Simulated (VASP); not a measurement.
# GaS in VASP: further runs, part 2 of 4

VASP 6.6.1. The steps go on from the part before.

## (4) Phonons, LDA

This run uses another cell than the first one, of 41.10 Å³/atom, 0.970 times its volume.

POSCAR

```
GaS
1.0
    3.5338397983      0.0000000000      0.0000000000
   -1.7669198992      3.0603950357      0.0000000000
    0.0000000000      0.0000000000     30.4000000000
  S               Ga
     4     4
Direct
     0.3333333300000021    0.6666666699999979    0.2993819240280835
     0.3333333300000021    0.6666666699999979    0.4497517648719724
     0.6666666699999979    0.3333333300000021    0.5502482351280276
     0.6666666699999979    0.3333333300000021    0.7006180759719165
     0.6666666699999979    0.3333333300000021    0.3349044217813850
     0.6666666699999979    0.3333333300000021    0.4141933370488765
     0.3333333300000021    0.6666666699999979    0.5858066629511235
     0.3333333300000021    0.6666666699999979    0.6650955782186150
```

INCAR.step1

```
ALGO     = Normal         # electronic algorithm
EDIFF    = 1E-8           # SCF threshold, eV
EDIFFG   = -0.002         # ionic threshold
ENCUT    = 600            # plane-wave cutoff, eV
IBRION   = 2              # ionic algorithm
ISIF     = 2              # what is computed and relaxed
ISMEAR   = 0              # smearing method
KPAR     = 4            
LASPH    = T              # aspherical terms in the spheres
LATTICE_CONSTRAINTS= .TRUE. .TRUE. .FALSE.
LCHARG   = F              # write CHGCAR
LREAL    = F              # projectors in reciprocal space
LWAVE    = F              # write WAVECAR
NELM     = 80             # most SCF steps
NSW      = 40             # ionic steps
PREC     = Accurate       # precision mode
SIGMA    = 0.03           # smearing width, eV
```

INCAR.step2

```
ALGO     = Normal         # electronic algorithm
EDIFF    = 1E-8           # SCF threshold, eV
ENCUT    = 600            # plane-wave cutoff, eV
IBRION   = 6              # ionic algorithm
ISIF     = 2              # what is computed and relaxed
ISMEAR   = 0              # smearing method
KPAR     = 4            
LASPH    = T              # aspherical terms in the spheres
LATTICE_CONSTRAINTS= .TRUE. .TRUE. .FALSE.
LCHARG   = F              # write CHGCAR
LREAL    = F              # projectors in reciprocal space
LWAVE    = F              # write WAVECAR
NELM     = 80             # most SCF steps
NFREE    = 2            
NSW      = 1              # ionic steps
POTIM    = 0.015          # step
PREC     = Accurate       # precision mode
SIGMA    = 0.03           # smearing width, eV
```

KPOINTS

```
k-points
0
Gamma
  12 12 1
```

Potentials or basis: VASP PAW LDA potentials, release 64 (S, Ga_d).

Launch:

```bash
$ cat potpaw_LDA.64/S/POTCAR potpaw_LDA.64/Ga_d/POTCAR > POTCAR
$ cp INCAR.step1 INCAR
$ mpirun -np 4 vasp_std > vasp.out
$ cp CONTCAR POSCAR
$ cp INCAR.step2 INCAR
$ mpirun -np 4 vasp_std > vasp.out
```

OUTCAR:

```text
EDIFF = 1E-8
   ENCUT = 600
   IBRION = 6
   ISIF = 2
   ISMEAR = 0
   LASPH = T
   LREAL = F
   NELM = 80
   NFREE = 2
   NSW = 1
   POTIM = 0.015
   PREC = Accurate

 ion  position               nearest neighbor table
   1  0.333  0.667  0.299-   5 2.31   5 2.31   5 2.31
   2  0.333  0.667  0.450-   6 2.31   6 2.31   6 2.31
   3  0.667  0.333  0.550-   7 2.31   7 2.31   7 2.31
   4  0.667  0.333  0.701-   8 2.31   8 2.31   8 2.31
   5  0.667  0.333  0.335-   1 2.31   1 2.31   1 2.31   6 2.41
   6  0.667  0.333  0.414-   2 2.31   2 2.31   2 2.31   5 2.41
   7  0.333  0.667  0.586-   3 2.31   3 2.31   3 2.31   8 2.41
   8  0.333  0.667  0.665-   4 2.31   4 2.31   4 2.31   7 2.41

  LATTYP: Found a hexagonal cell.
 ALAT       =     3.5338397983
 C/A-ratio  =     8.6025405041

  Lattice vectors:

 A1 = (   3.5338397983,   0.0000000000,   0.0000000000)
 A2 = (  -1.7669198992,   3.0603950357,   0.0000000000)
 A3 = (   0.0000000000,   0.0000000000,  30.4000000000)

Analysis of symmetry for initial positions (statically):
=====================================================================
 Subroutine PRICEL returns:
 Original cell was already a primitive cell.

 Routine SETGRP: Setting up the symmetry group for a
 hexagonal supercell.

 Subroutine GETGRP returns: Found 12 space group operations
 (whereof 12 operations were pure point group operations)
 out of a pool of 24 trial point group operations.

The static configuration has the point symmetry D_3d.

Analysis of symmetry for dynamics (positions and initial velocities):
[... 378 lines left out ...]

 number of electron      76.0000012 magnetization

 Free energy of the ion-electron system (eV)
  ---------------------------------------------------
  ext. energy  EPLUGINS =         0.00000000
  ---------------------------------------------------
  free energy    TOTEN  =       -38.27142736 eV

  energy without entropy =      -38.27142736  energy(sigma->0) =      -38.27142736

 E-fermi :  -0.9546     XC(G=0):  -5.3747

 val. band max:       -1.1316965779   @ k =   0.0833  -0.0000   0.0000
 cond. band min:       0.8427498234   @ k =   0.5000   0.0000   0.0000
 fundamental gap:      1.9744464013
 Fermi energy:        -0.9545927070

 k-point     1 :       0.0000    0.0000    0.0000
  band No.  band energies     occupation
      1     -15.9099      2.00000
      2     -15.8747      2.00000
      3     -15.7605      2.00000
      4     -15.7605      2.00000
      5     -15.7273      2.00000
      6     -15.7273      2.00000
[... 936 lines left out ...]
  FREE ENERGIE OF THE ION-ELECTRON SYSTEM (eV)
  ---------------------------------------------------
  free  energy   TOTEN  =       -38.2714273573 eV

  energy  without entropy=      -38.2714273573  energy(sigma->0) =      -38.27142736

 INTERNAL STRAIN TENSORS FROM DISPLACED ATOMS
 ============================================

 INTERNAL STRAIN TENSOR FOR ION    1 for displacements in x,y,z  (eV/Angst):
          X           Y           Z          XY          YZ          ZX
  --------------------------------------------------------------------------------
  x     0.00000    -0.00000     0.00000    -4.62010    -0.00000     9.18371
  y    -4.62010     4.62010    -0.00000    -0.00000     9.18371    -0.00000
  z     8.04498     8.04498    10.91980    -0.00000     0.00000     0.00000

 INTERNAL STRAIN TENSOR FOR ION    8 for displacements in x,y,z  (eV/Angst):
          X           Y           Z          XY          YZ          ZX
  --------------------------------------------------------------------------------
  x     0.00000    -0.00000     0.00000    -4.61418    -0.00000     5.89355
  y    -4.61418     4.61418    -0.00000    -0.00000     5.89356    -0.00000
  z     7.98338     7.98338    -7.17739    -0.00000    -0.00000    -0.00000

 Eigenvectors and eigenvalues of the dynamical matrix
 ----------------------------------------------------

   1 f  =   10.990280 THz    69.053964 2PiTHz  366.596269 cm-1    45.452124 meV
             X         Y         Z           dx          dy          dz
     -0.000000  2.040263  9.100702     0.000000   -0.000000    0.340278
     -0.000000  2.040263 13.673013     0.000000   -0.000000   -0.340579
      1.766920  1.020132 16.726987     0.000000    0.000000    0.340579
      1.766920  1.020132 21.299298     0.000000   -0.000000   -0.340278
      1.766920  1.020132 10.181035     0.000000    0.000000   -0.369413
      1.766920  1.020132 12.591646    -0.000000    0.000000    0.362975
     -0.000000  2.040263 17.808354    -0.000000   -0.000000   -0.362975
     -0.000000  2.040263 20.218965    -0.000000    0.000000    0.369413
[... 243 lines left out ...]
  24 f/i=    0.010490 THz     0.065912 2PiTHz    0.349916 cm-1     0.043384 meV
             X         Y         Z           dx          dy          dz
     -0.000000  2.040263  9.100702     0.278055    0.028843    0.000000
     -0.000000  2.040263 13.673013     0.280573    0.029104    0.000000
      1.766920  1.020132 16.726987     0.280573    0.029104    0.000000
      1.766920  1.020132 21.299298     0.278055    0.028843    0.000000
      1.766920  1.020132 10.181035     0.409546    0.042482    0.000000
      1.766920  1.020132 12.591646     0.413417    0.042884    0.000000
     -0.000000  2.040263 17.808354     0.413417    0.042884    0.000000
     -0.000000  2.040263 20.218965     0.409546    0.042482    0.000000

 ELASTIC MODULI CONTR FROM IONIC RELAXATION (kBar)
 Direction    XX          YY          ZZ          XY          YZ          ZX
 --------------------------------------------------------------------------------
 XX        -193.2950    -74.1349   -172.3683      0.0000      2.0828     -0.0000
 YY         -74.1349   -193.2950   -172.3682      0.0000     -2.0828      0.0000
 ZZ        -172.3683   -172.3682   -666.6479      0.0000      0.0000      0.0000
 XY           0.0000      0.0000      0.0000    -59.5801      0.0000      2.0828
 YZ           2.0828     -2.0828      0.0000      0.0000   -271.8246      0.0000
 ZX          -0.0000      0.0000      0.0000      2.0828      0.0000   -271.8252
 --------------------------------------------------------------------------------
```

OUTCAR.step1:

```text
EDIFF = 1E-8
   EDIFFG = -0.002
   ENCUT = 600
   IBRION = 2
   ISIF = 2
   ISMEAR = 0
   LASPH = T
   LREAL = F
   NELM = 80
   NSW = 40
   PREC = Accurate

 ion  position               nearest neighbor table
   1  0.333  0.667  0.299-   5 2.31   5 2.31   5 2.31
[... 341 lines left out ...]
 fundamental gap:      1.9726459722
 Fermi energy:        -0.9369322087

 k-point     1 :       0.0000    0.0000    0.0000
  band No.  band energies     occupation
      1     -15.8909      2.00000
      2     -15.8889      2.00000
      3     -15.7425      2.00000
      4     -15.7425      2.00000
      5     -15.7424      2.00000
      6     -15.7424      2.00000
[... 936 lines left out ...]
  FREE ENERGIE OF THE ION-ELECTRON SYSTEM (eV)
  ---------------------------------------------------
  free  energy   TOTEN  =       -38.2732444468 eV

  energy  without entropy=      -38.2732444468  energy(sigma->0) =      -38.27324445

 reached required accuracy - stopping structural energy minimisation
```

OSZICAR.step1:

```text
N       E                     dE             d eps       ncg     rms          rms(c)
DAV:   1     0.766951521532E+03    0.76695E+03   -0.37330E+04  1820   0.212E+03
DAV:   2     0.917820643742E+02   -0.67517E+03   -0.65645E+03  1971   0.544E+02
DAV:   3    -0.283310389270E+02   -0.12011E+03   -0.11541E+03  2151   0.181E+02
[... 42 lines left out ...]
       N       E                     dE             d eps       ncg     rms          rms(c)
DAV:   1    -0.382732418862E+02    0.36212E-06   -0.57424E-04  1962   0.117E-01    0.637E-03
DAV:   2    -0.382732444804E+02   -0.25943E-05   -0.28131E-05  2453   0.290E-02    0.256E-03
DAV:   3    -0.382732444692E+02    0.11272E-07   -0.78470E-07  2492   0.545E-03    0.228E-03
DAV:   4    -0.382732444467E+02    0.22492E-07   -0.89961E-08  1981   0.370E-03    0.129E-03
DAV:   5    -0.382732444468E+02   -0.14552E-09   -0.27121E-08  1274   0.482E-03
   4 F= -.38273244E+02 E0= -.38273244E+02  d E =-.219997E-05
```

Wall time 71 min (4 MPI ranks of Intel Xeon Platinum 8259CL at 2.50GHz (Skylake/Cascade Lake), shared host); peak memory 1.7 GiB.

Results:

```
Highest phonon frequency at Γ, LO-TO splitting left out : 367 cm⁻¹
```

Phonon frequencies in cm⁻¹ (negative: imaginary):
```tsv
q point	frequencies
(0.000, 0.000, 0.000)	0 0 0 17 17 30 70 70 71 71 182 186 294 294 295 295 299 299 299 299 337 340 366 367
```

(Continued in part 3 of 4.)
